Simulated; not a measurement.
**K2CaC2O6 — ³⁹K NMR of the central transition**

Cell: a structure deposited in the COD, taken as it stands.

```
K Ca C O
1.0
     2.69350    1.55509    6.05333
    -2.69350    1.55509    6.05333
     0.00000   -3.11019    6.05333
K Ca C O
2 1 2 6
Direct
  0.20909 0.20909 0.20909
  0.79091 0.79091 0.79091
  0.00000 0.00000 0.00000
  0.58945 0.58945 0.58945
  0.41055 0.41055 0.41055
  0.72499 0.31210 0.72499
  0.72499 0.72499 0.31210
  0.31210 0.72499 0.72499
  0.27501 0.68790 0.27501
  0.68790 0.27501 0.27501
  0.27501 0.27501 0.68790
```

Atoms are numbered from 1 in the order listed; like atoms form one site, named after its first atom.

The numbers come from a DFT calculation (PBE, plane waves and PAW, scalar-relativistic, 420 eV cutoff, Γ-centred 5×5×5 k-points, Fermi–Dirac smearing 0.02 eV).

³⁹K has I = 3/2 and Q = 60.30 mb (Pyykkö 2018); at 23.5 T its Larmor frequency is ν₀ = 46.7 MHz. Only the quadrupole interaction is simulated: positions count from each site's isotropic chemical shift, and shift anisotropy, dipolar and J coupling are left out.

Question: What does the ³⁹K spectrum (static powder) show for each site?

Answer: 

| site | first shell | C_Q (MHz) | η | P_Q (MHz) | δ_QIS (ppm) | breadth (kHz) |
| --- | --- | --- | --- | --- | --- | --- |
| K | 9 O at 2.83–2.98 Å | 3.22 | 0.00 | 3.22 | -119 | 28.9 |

δ_QIS = −(ν_Q²/30ν₀²)[I(I+1) − 3/4](1 + η²/3) × 10⁶ ppm with ν_Q = 3|C_Q|/[2I(2I−1)]; it falls as 1/B₀² in ppm, and the breadth as 1/B₀ in kHz.

An axis of threefold or higher order runs through K, so V_zz lies along it and η is zero.

At this cell the principal stresses reach 5 GPa in size with PBE, which can matter for small gradients. The largest force is 0.8 eV/Å, so the atoms aren't at the calculated equilibrium and relaxing them would move these values.

The run took 13 s of wall time (13 s of CPU time) and 0.5 GiB at its peak, on 1 thread of Arm Neoverse V1 (aarch64; 8 cores open to the job, memory cap 2.5 GiB, no GPU), a shared host with a load of 0.3 a core.
